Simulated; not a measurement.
The system is LiHfSe2.

```xyz
4
Lattice="3.7060 0.0000 0.0000 -1.8530 3.2095 0.0000 0.0000 0.0000 6.5996" Properties=species:S:1:pos:R:3 pbc="T T T"
Hf    0.0000    0.0000    0.0000
Se    1.8530    1.0698    4.9609
Se    0.0000    2.1396    1.6387
Li    0.0000    0.0000    3.2998
```

The cell comes from a database or a generator and needn't be the stable form of this composition.

| Property | Result |
| --- | --- |
| Program | unnamed code |
| Task | single point |
| Functional | PBE |
| Potentials or basis | built-in PAW |
| Cutoff | 420 eV (not typed: the program's choice for these potentials) |
| k mesh | 8 × 8 × 4 |
| Occupations | fermi-dirac, width 0.05 eV |
| Spin | no spin polarisation |

On this cell: pressure 1.6 GPa; largest force 0.240 eV/Å; band gap on the k mesh none (metal or under the smearing width).

The same run follows on a disturbed copy (atoms moved at random, drawn with an rms of 0.05 Å):

```
Hf Se Li
1.0
     3.70598    0.00000    0.00000
    -1.85299    3.20947    0.00000
     0.00000    0.00000    6.59956
Hf Se Li
1 2 1
Direct
  0.98863 0.99364 0.99357
  0.67270 0.32906 0.75564
  0.32422 0.66386 0.25385
  0.99876 0.99755 0.50303
```

Problem. What does the disturbed cell give?

Solution. The energy (extrapolated to zero smearing) moves by +12.8 meV/atom; pressure 1.7 GPa; largest force 1.219 eV/Å; band gap on the k mesh none (metal or under the smearing width).

Forces on the atoms (eV/Å):
```
Hf   0.323  0.056  1.174
Se  -0.380 -0.010 -0.746
Se   0.054 -0.042 -0.306
Li   0.002 -0.003 -0.122
```

Stress tensor (GPa, compression positive):
```
 1.47 -0.64  1.04
-0.64  1.45 -0.08
 1.04 -0.08  2.19
```

Of two timed runs behind this (PBE single point; inputs of 4 atoms), the shorter needed 3.1 s of wall time and the longer 11 s, on 2 threads of Intel Xeon at 2.6 GHz (Ice Lake). Launch command: `dft run input.yaml --threads 2 --pin off --max-ram 5120MiB --backend cpu --events-out ev --progress --plain --runs-dir out`. The hosts were shared with other jobs. The program was a development build.
